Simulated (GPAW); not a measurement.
Set up this calculation in GPAW 26.7.0, as an ASE script.

- Task: relaxation of cell and atoms
- Functional: PBEsol
- Potentials or basis: PAW data sets generated in the run's folder for this functional
- Cutoff: 600 eV
- Basis: pw
- k mesh: 11 × 11 × 11
- Occupations: fermi-dirac, width 0.05 eV
- Spin: no spin polarisation
- Maxiter: 150
- Optimizer: BFGS
- Fmax: 0.02 eV/Å
- Max steps: 60
- Convergence: density=1e-05 forces=0.0001

Crystal: Nb.

```
CELL_PARAMETERS angstrom
0.00000 2.11500 2.11500
2.11500 0.00000 2.11500
2.11500 2.11500 0.00000
ATOMIC_POSITIONS crystal
Nb 0.00000 0.00000 0.00000
```

This isn't the form of Nb at room conditions, which is bcc.

The input as run:

run.py

```python
from ase import Atoms
from ase.filters import FrechetCellFilter
from ase.io import write
from ase.optimize import BFGS
from gpaw import GPAW, PW, setup_paths

setup_paths.insert(0, '.')

atoms = Atoms(['Nb'],
              cell=[[0.0, 2.115, 2.115],
                    [2.115, 0.0, 2.115],
                    [2.115, 2.115, 0.0]],
              scaled_positions=[[0.0, 0.0, 0.0]],
              pbc=True)

calc = GPAW(mode=PW(600),
            xc='PBEsol',
            kpts={'size': (11, 11, 11), 'gamma': True},
            occupations={'name': 'fermi-dirac', 'width': 0.05},
            nbands=15,
            convergence={'density': 1e-05, 'forces': 0.0001},
            maxiter=150,
            txt='gpaw.txt')
atoms.calc = calc
opt = BFGS(FrechetCellFilter(atoms), trajectory='relax.traj', logfile='-')
done = opt.run(fmax=0.02, steps=60)
calc.write('gs.gpw')
write('result.traj', atoms)
print('Converged:', done)
print('Cell:', atoms.cell.cellpar().round(4))
print('Volume:', round(atoms.get_volume(), 4))
print(atoms.get_scaled_positions().round(5))
```

Potentials or basis: PAW data sets generated in the run's folder for this functional, pw.

Launch:

```console
$ gpaw-setup -f PBEsol Nb
$ OMP_NUM_THREADS=1 python run.py
```

Results of the run:

```json
{
 "Relaxed volume": "18.00 Å³/atom",
 "Relaxed cell": "a = 2.941 Å, b = 2.941 Å, c = 2.941 Å, α = 60.00°, β = 60.00°, γ = 60.00°",
 "Space group after relaxing (to 0.05 Å)": "Fm-3m (No. 225)",
 "Energy gained by relaxing": "23.9 meV/atom",
 "Ionic steps": "3",
 "Pressure after relaxing": "0.1 GPa",
 "Band gap on the k mesh": "none (metal or under the smearing width)"
}
```

Caveat: the real-space grid changes only in steps as the cell moves.

Run time: 41 s on 1 thread of Intel(R) Xeon(R) Platinum 8259CL CPU @ 2.50GHz (Skylake/Cascade Lake), on a shared host, peak memory 0.16 GiB.
